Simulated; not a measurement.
**Cancellation of cutoff errors in MnGa$_{4}$**

These are results of an electronic-structure code, DFT PBEsol, scalar-relativistic, plane waves, PAW, not measurements.

```xyz
5
Lattice="-2.7719 2.7719 2.7719 2.7719 -2.7719 2.7719 2.7719 2.7719 -2.7719" Properties=species:S:1:pos:R:3 pbc="T T T"
Mn    0.0000    0.0000    0.0000
Ga    1.3859    1.3859   -1.3859
Ga    1.3859   -1.3859    1.3859
Ga   -1.3859    1.3859    1.3859
Ga    1.3859    1.3859    1.3859
```

| Quantity | Value |
| --- | --- |
| Γ-centred k-mesh | 10×10×10 |
| occupation rule | Gaussian smearing, 0.1 eV |
| list of starting moments (μB, in atom order) | 0.59 0 0 0 0 |
| check for lower electronic states after the SCF | on |

A second cell has all atoms moved and the lattice slightly strained:

```yaml
crystal:
  lattice:
    - [-2.68248, 2.75669, 2.69512]
    - [2.76366, -2.74381, 2.76342]
    - [2.66334, 2.72467, -2.68224]
  atoms:
    - { symbol: Mn, position: [0.97337, 0.00827, 0.99066] }
    - { symbol: Ga, position: [0.04358, 0.02848, 0.52292] }
    - { symbol: Ga, position: [0.02232, 0.49980, 0.01768] }
    - { symbol: Ga, position: [0.51699, 0.98148, 0.01349] }
    - { symbol: Ga, position: [0.50934, 0.49376, 0.47263] }
```

It ran on a 8×8×8 mesh, another than the first cell's, which shifts the difference by nearly the same amount at every cutoff. Both were run at several values of the cutoff; energies per atom at zero smearing, errors against the largest value (420 eV), which isn't proved converged itself.

```
cutoff error, first cell (meV) error, second cell (meV)
200 eV                  8367.00                   8421.42
250 eV                  1326.63                   1334.27
300 eV                   138.19                    136.64
350 eV                     7.49                      8.11
```

**Question.** At the largest value the second cell lies 122.72 meV/atom above the first. What is the error of that difference at each value, and where does each quantity come within 1 meV/atom?

**Answer.** The error of the difference is the second cell's error less the first's:
| cutoff | difference (meV) | its error (meV) |
| --- | --- | --- |
| 200 eV | 177.14 | 54.42 |
| 250 eV | 130.36 | 7.64 |
| 300 eV | 121.16 | -1.55 |
| 350 eV | 123.33 | 0.62 |

No value below the largest brings the first cell's total energy within 1 meV/atom, while the difference is there from 350 eV on. Most of the error cancels, by a factor of about 121 in the median. A missing short wave mostly misdescribes the region near each nucleus, which both cells share; what doesn't cancel comes largely from the change of volume and bonding.

The total energies converge slowly because the region near each nucleus needs short plane waves, and this cost is nearly the same in both cells. The compact Mn 3d orbitals may contribute to it, but the data do not separate the elements. The cancellation is not a fixed proportion, however: it is much weaker at 350 eV than at the lower cutoffs, so the median factor should not be used to estimate the remaining error there.

The second cell is the smaller one and so has fewer plane waves at a given cutoff, though the resolution is the same in both. Its error is the larger at 200, 250 and 350 eV. The row at 300 eV breaks the pattern, with an error of the difference of -1.55 meV. Such a sign change is allowed, since the variational principle makes each total energy fall as the basis grows but puts no bound on their difference.

The energy penalty of the second cell is clear at every cutoff and plausibly reflects compression together with distorted Mn–Ga bonding, which two cells cannot separate. Nor does it establish that the first cell is a local minimum or stable against competing Mn–Ga phases.

Cost: 10 timed runs behind this (PBEsol single point; inputs of 5 atoms) took 7.9 s to 6 min of wall time each (median 65 s), on one thread of Intel Xeon Platinum 8375C (Ice Lake) or Intel Xeon Platinum 8488C (Sapphire Rapids). Launch command: `dft run input.yaml --threads 1 --pin off --max-ram 2560MiB --backend cpu --events-out ev --progress --plain --runs-dir out`. The hosts were shared, and the program was a development build.
